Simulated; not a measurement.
The cell is the one relaxed in the Materials Project (mp-11261), not relaxed further here; entries there can be hypothetical.

YAu: DFT, PBE, all-electron LAPW, scalar-relativistic.

Command: `dft run input.yaml --threads 1 --pin off --max-ram 2048MiB --backend cpu --events-out ev --progress --plain --runs-dir out` The run took about 16 s on 1 thread of a shared machine.

```yaml
crystal:
  lattice:
    - [3.5866487, 0.0, 0.0]
    - [0.0, 3.5866487, 0.0]
    - [0.0, 0.0, 3.5866487]
  atoms:
    - { symbol: "Y", position: [0.5, 0.5, 0.5] }
    - { symbol: Au, position: [0.0, 0.0, 0.0] }
kpoints:
  mp_grid: { grid: [10, 10, 10] }
  band_path:
    path:
      - [0.0, 0.0, 0.0]
      - [0.0, 0.5, 0.0]
      - [0.5, 0.5, 0.0]
      - [0.0, 0.0, 0.0]
      - [0.5, 0.5, 0.5]
      - [0.0, 0.5, 0.0]
      - [0.5, 0.5, 0.5]
      - [0.5, 0.5, 0.0]
    npoints: 8
scf:
  occupations: { method: fermi_dirac, width: 0.03 }
hamiltonian:
  xc: pbe
  pseudopotentials: { kind: all_electron, lapw: { basis_error: 0.00025 } }
output:
  forces: true
  stress: true
  eigenvalues: true
  populations: true
  dos: { projected: true, de: 0.2, e_range: [-14, 8] }
```

Output:

```
Y: projections on atomic orbitals take those of the free atom 1s2 2s2 2p6 3s2 3p6 3d10 4s2 4p6 4d1 5s2, of charge +0.00 (hamiltonian.pseudopotentials.projection_atoms)
Au: projections on atomic orbitals take those of the free atom 1s2 2s2 2p6 3s2 3p6 3d10 4s2 4p6 4d10 4f14 5s2 5p6 5d10 6s1, of charge +0.00 (hamiltonian.pseudopotentials.projection_atoms)
LAPW: plane waves up to 7.599 Å⁻¹, error target 2.5e-4 eV per atom; small_component_spin mean_spin; Y in spheres of 1.492 Å, 27 of its electrons in bands, Dirac shells []; Au in spheres of 1.614 Å, 33 of its electrons in bands, Dirac shells []
Engine: dft
Pseudopotentials: kind: all_electron
Pseudopotential: Y, LAPW, valence charge 27, Koelling and Harmon's equation, gaussian nucleus
Pseudopotential: Au, LAPW, valence charge 33, Koelling and Harmon's equation, gaussian nucleus
Functional definition: PBE
  parameter kappa = 0.804
  parameter beta = 0.06672455060314922
  exchange = pbe_x(kappa = kappa, mu = beta*pi^2/3)
  correlation = pbe_c(beta = beta)
Crystal: 2 atoms, lattice volume = 46.139 Å³
Basis set: ecut = 220.0327704302331 eV, 341 PW (Γ), exchange–correlation at level 2
Bands: 36, of which v1, the nominal top of the filled ones, is band 30 counted from 1 (29 counted from 0)
Symmetry: 48 space group operations
Space group: Pm-3m (ITA 221), of the structure as read, at distance tolerance 3.6e-5 Å
k-points: 56 of 1000
Non-local potential: Y, projectors of the file, none
Non-local potential: Au, projectors of the file, none
Initial density: superposition of atomic densities (chi_scale 0.1, normalization cell, long waves kept (reshape's long-wave potential 0.00 eV rms))
Initial wavefunctions: plane waves of lowest kinetic energy (no species holds an atomic orbital)
Functional: x = pbe(κ = 0.804, μ = 0.2195149727645171), c = pbe(β = 0.06672455060314922)
iter 1 solved again at ethr=2.75e-4 eV; its pass at ethr=1.00e-1 eV (dr2=1.65e-1 eV) is discarded
SCF iter   1: F=—  HF=-609346.767683 eV  |F-HF|=—  |Δ(HF+E_count)|=         —  Δρ=1.98e-2  dr2=1.65e-1  ethr=2.75e-4  ⟨swp⟩=2.8  Hψ=12633  notcnv=0
preconditioner: auto → Kerker (q_TF=auto, 2.850 Å⁻¹)  [metal: Δε(μ)=0.034 eV  Ē_g=12.836 eV  σ=0.030 eV  W_gap=0.28  n_scr=18 (ndim 8)  ℏωp=24.4 eV  f_vac=0.000  D(μ)=1.55/eV (n_scr^D=6)]
SCF iter   2: F=—  HF=-609346.526918 eV  |F-HF|=—  |Δ(HF+E_count)|=   2.41e-1  Δρ=2.03e-2  dr2=4.57e-1  ethr=2.75e-4  ⟨swp⟩=3.0  Hψ=6942  notcnv=0
preconditioner: auto → Resta (q_TF=auto, 2.850 Å⁻¹)  ε∞=4.1  [insulator: Δε(μ)=0.109 eV  Ē_g=13.904 eV  σ=0.030 eV  W_gap=0.70  n_scr=18 (ndim 8)  ℏωp=24.4 eV  f_vac=0.000  D(μ)=0.48/eV (n_scr^D=0)  ε∞_Penn≈4.1]
SCF iter   3: F=—  HF=-609345.982164 eV  |F-HF|=—  |Δ(HF+E_count)|=   5.45e-1  Δρ=9.82e-3  dr2=9.61e-2  ethr=2.75e-4  ⟨swp⟩=2.6  Hψ=6294  notcnv=0
iter 4 solved again at ethr=5.81e-6 eV; its pass at ethr=1.60e-4 eV (dr2=3.49e-3 eV) is discarded
SCF iter   4: F=—  HF=-609345.960980 eV  |F-HF|=—  |Δ(HF+E_count)|=         —  Δρ=2.35e-3  dr2=3.48e-3  ethr=5.81e-6  ⟨swp⟩=2.0  Hψ=10349  notcnv=0
the basis was enlarged: its passes take 441.6 KiB over the memory plan, 1 of 1 planned eigensolver slots
SCF iter   5: F=—  HF=-609345.959337 eV  |F-HF|=—  |Δ(HF+E_count)|=   1.64e-3  Δρ=1.20e-3  dr2=6.03e-4  ethr=5.81e-6  ⟨swp⟩=2.0  Hψ=6062  notcnv=0
SCF iter   6: F=—  HF=-609345.958765 eV  |F-HF|=—  |Δ(HF+E_count)|=   5.72e-4  Δρ=5.70e-4  dr2=3.97e-4  ethr=1.00e-6  ⟨swp⟩=3.0  Hψ=6323  notcnv=0
SCF iter   7: F=—  HF=-609345.958621 eV  |F-HF|=—  |Δ(HF+E_count)|=   1.44e-4  Δρ=2.78e-4  dr2=9.27e-5  ethr=6.62e-7  ⟨swp⟩=2.0  Hψ=6062  notcnv=0
SCF iter   8: F=—  HF=-609345.958562 eV  |F-HF|=—  |Δ(HF+E_count)|=   5.89e-5  Δρ=4.02e-5  dr2=1.27e-6  ethr=1.54e-7  ⟨swp⟩=2.0  Hψ=6062  notcnv=0
SCF iter   9: F=-609345.958561 eV  HF=-609345.958561 eV  |F-HF|=2.43e-8  |Δ(HF+E_count)|=   1.53e-6  Δρ=1.40e-5  dr2=9.70e-8  ethr=2.12e-9  ⟨swp⟩=2.0  Hψ=6062  notcnv=0
SCF 1 converged in 9 iterations: F = -609345.958561 eV  dr2 = 9.70e-8
NSCF: frozen V_eff on 57 k-points
SCF converged after 9 iterations
Free energy (F): -609345.958561 eV
Harris-Foulkes:  -609345.958561 eV  (|F-HF|=2.43e-8)
Internal energy: -609345.956949 eV  (E = F + TS)
E sigma→0 (E₀):  -609345.957755 eV
Entropy (-TS):   -0.001612 eV (-0.806 meV/atom)
Fermi energy:    17.501767 eV
--- Per-component energies (eV) ---
  E_band       = -4048.260519
  E_kinetic    = 684525.036858
  E_xc         = -12899.936659
  E_electrostatic = -1280971.057148  (all electrons and nuclei)
  E_smearing   = -0.001612  (= −TS)
  E_closure    = 0.000000  (closes the sum)
  E_atoms      = -609336.395180  (free atoms, spherical and without spin; not in F)
  Σ components = -609345.958561   (vs F -609345.958561, Δ=0.00e0)
  Basis errors (estimates in eV, not in F): energy 5.7e-5 per atom: plane waves 4.5e-5 (2.3e-5 summed), levels above the bands 4.5e-84, relativity 1.3e-8, radial functions 1.1e-5, core shells 3.4e-7; eigenvalues (radial functions only) 4.9e-7; not estimated: angular momenta, meshes, grids; target (lapw.basis_error) 2.5e-4; muffin-tin radii Y 1.492 Å, Au 1.614 Å
--- Forces (eV/Å), atoms counted from 1 ---
  atom   1  Y     -0.00000000    -0.00000000    -0.00000000
  atom   2  Au    -0.00000000     0.00000000    -0.00000000
  max |Σ_I F_I| component: 7.49e-30 eV/Å
--- Stress (GPa, compression-positive) ---
        1.545918       0.000000       0.000000
        0.000000       1.545918       0.000000
        0.000000       0.000000       1.545918
  P = ⅓ Tr σ = 1.5459 GPa (15.459 kbar)
--- Band table (eV; the first three rows and the last of 56) ---
  k-point 0: bands = ["-264.0125", "-264.0125", "-264.0125", "-128.6268", "-128.6268", "-128.6199", "-128.6199", "-128.6199", "-88.5712", "-61.6690", "-61.6586", "-61.6586", "-61.6586", "-61.6504", "-61.6504", "-61.6504", "-39.9684", "-39.9684", "-39.9684", "-25.5914", "-5.4473", "-5.4473", "-5.4473", "10.0430", "11.9345", "11.9345", "13.1197", "13.1197", "13.1197", "18.3845", "18.3845", "21.8515", "21.8515", "21.8515", "23.1036", "23.1036"]
  k-point 1: bands = ["-264.0125", "-264.0125", "-264.0125", "-128.6268", "-128.6268", "-128.6199", "-128.6199", "-128.6199", "-88.5712", "-61.6690", "-61.6586", "-61.6586", "-61.6586", "-61.6504", "-61.6504", "-61.6504", "-39.9690", "-39.9683", "-39.9683", "-25.5892", "-5.4803", "-5.4452", "-5.4452", "10.2032", "11.9713", "12.0166", "13.1027", "13.1027", "13.1341", "18.3055", "18.3781", "21.1312", "21.1312", "21.8025", "22.4752", "23.9823"]
  k-point 2: bands = ["-264.0125", "-264.0125", "-264.0125", "-128.6268", "-128.6268", "-128.6199", "-128.6199", "-128.6199", "-88.5711", "-61.6690", "-61.6586", "-61.6586", "-61.6586", "-61.6504", "-61.6504", "-61.6504", "-39.9708", "-39.9682", "-39.9682", "-25.5833", "-5.5656", "-5.4399", "-5.4399", "10.6595", "12.0714", "12.2479", "13.0596", "13.0596", "13.1723", "18.0953", "18.1063", "20.2011", "20.2011", "21.6386", "21.6749", "25.3947"]
  k-point 55: bands = ["-264.0125", "-264.0125", "-264.0125", "-128.6268", "-128.6268", "-128.6199", "-128.6199", "-128.6199", "-88.5709", "-61.6690", "-61.6586", "-61.6586", "-61.6586", "-61.6504", "-61.6504", "-61.6504", "-39.9741", "-39.9741", "-39.9741", "-25.5257", "-5.6937", "-5.6937", "-5.6937", "12.5474", "12.5474", "12.5474", "13.8228", "13.8228", "15.7928", "15.7928", "15.7928", "17.4556", "22.8011", "22.8011", "24.3347", "24.3347"]
--- Löwdin populations: 2 sites ---
  site symbol       q [e]
     0      Y     39.0812
     1     Au     78.6811
  spilling = 0.002015 (of n_electrons = 118.000000)
```

populations.tsv:

```
# site	symbol	l	j	q
# orbitals = lowdin
# n_electrons = 118.000000
# spilling = 0.002015
# projection_atom_Y: 1s2 2s2 2p6 3s2 3p6 3d10 4s2 4p6 4d1 5s2
# projection_atom_Au: 1s2 2s2 2p6 3s2 3p6 3d10 4s2 4p6 4d10 4f14 5s2 5p6 5d10 6s1
0	Y	0_1S	-	1.999998
0	Y	0_2S	-	1.999916
0	Y	0_3S	-	1.998431
0	Y	0_4S	-	1.967896
0	Y	0_5S	-	0.891266
0	Y	1_2P	-	6.000000
0	Y	1_3P	-	5.999944
0	Y	1_4P	-	5.986608
0	Y	2_3D	-	9.999985
0	Y	2_4D	-	2.237116
1	Au	0_1S	-	2.000000
1	Au	0_2S	-	1.999982
1	Au	0_3S	-	1.999771
1	Au	0_4S	-	1.997800
1	Au	0_5S	-	1.972103
1	Au	0_6S	-	1.136009
1	Au	1_2P	-	6.000000
1	Au	1_3P	-	5.999998
1	Au	1_4P	-	5.999915
1	Au	1_5P	-	5.991997
1	Au	2_3D	-	10.000000
1	Au	2_4D	-	9.999986
1	Au	2_5D	-	9.583541
1	Au	3_4F	-	13.999985
```
